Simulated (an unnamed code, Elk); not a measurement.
# ZrB2: Kohn–Sham core eigenvalues

```
CELL_PARAMETERS angstrom
3.16500 0.00000 0.00000
-1.58250 2.74097 0.00000
0.00000 0.00000 3.52000
ATOMIC_POSITIONS crystal
Zr 0.00000 0.00000 0.00000
B 0.33333 0.66667 0.50000
B 0.66667 0.33333 0.50000
```

Atom numbers follow the list: Zr1, B2, B3.

The cell is COD entry 1510856, as deposited and not checked against the literature; nothing was relaxed.

Computed with Elk 11.2.3 with local patches, DFT, PBE, all-electron APW+lo, Dirac cores, scalar-relativistic bands.

Sampling and basis: a Γ-centred 10×10×8 k mesh, Fermi–Dirac smearing of 0.0272 eV, R·Kmax = 8 on the mean sphere radius, lmax = 10, no spin polarisation; the unnamed code's LAPW agrees with Elk's plain run of this crystal in finding no gap (where the two part, Elk's levels and gaps are left out).

Levels are Kohn–Sham eigenvalues in eV below the Fermi level. Cores are solved by the Dirac equation on point nuclei, without Breit or QED terms; the bands are scalar-relativistic. These are initial-state values: measured binding energies are usually larger (except deep s levels of the heaviest atoms), while splittings and shifts carry over better.

Zr1 (sphere radius 2.27 bohr, 37.28 e inside): 1s 17811.1, 2s 2462.1, 2p1/2 2253.2, 2p3/2 2167.3, 3s 398.27, 3p1/2 320.52, 3p3/2 306.85, 3d3/2 169.82, 3d5/2 167.32
B2 (sphere radius 1.57 bohr, 3.48 e inside): 1s 173.25

Q: What are the spin–orbit splittings of the core shells of Zr1?

A: 2p 85.9 eV, 3p 13.7 eV, 3d 2.5 eV.

Shifts from these values (positive: deeper below the Fermi level) under changes of the run:

| change | Zr1 1s (eV) | Zr1 3d5/2 (eV) | B2 1s (eV) |
| --- | --- | --- | --- |
| volume scaled by 0.96 | -0.25 | -0.23 | ? |
| volume scaled by 0.99 | -0.06 | -0.06 | -0.05 |
| volume scaled by 1.02 | +0.12 | +0.11 | +0.09 |
| volume scaled by 1.06 | +0.34 | +0.31 | +0.26 |
| volume scaled by 0.94 | -0.38 | -0.35 | -0.28 |
| volume scaled by 0.98 | -0.12 | -0.11 | -0.09 |
| volume scaled by 1.01 | +0.06 | +0.05 | +0.04 |
| volume scaled by 1.04 | +0.23 | +0.21 | ? |

Q: Fill in "B2 1s (eV)" for the row "volume scaled by 1.04".

A: +0.17.

Q: What belongs in the row "volume scaled by 0.96", column "B2 1s (eV)"?

A: -0.18.

Wall time of the runs with 3 atoms in the input: unnamed code, 22 s on one thread (processor not recorded). Some hosts were shared, so the times are rough. The unnamed code was a development build.
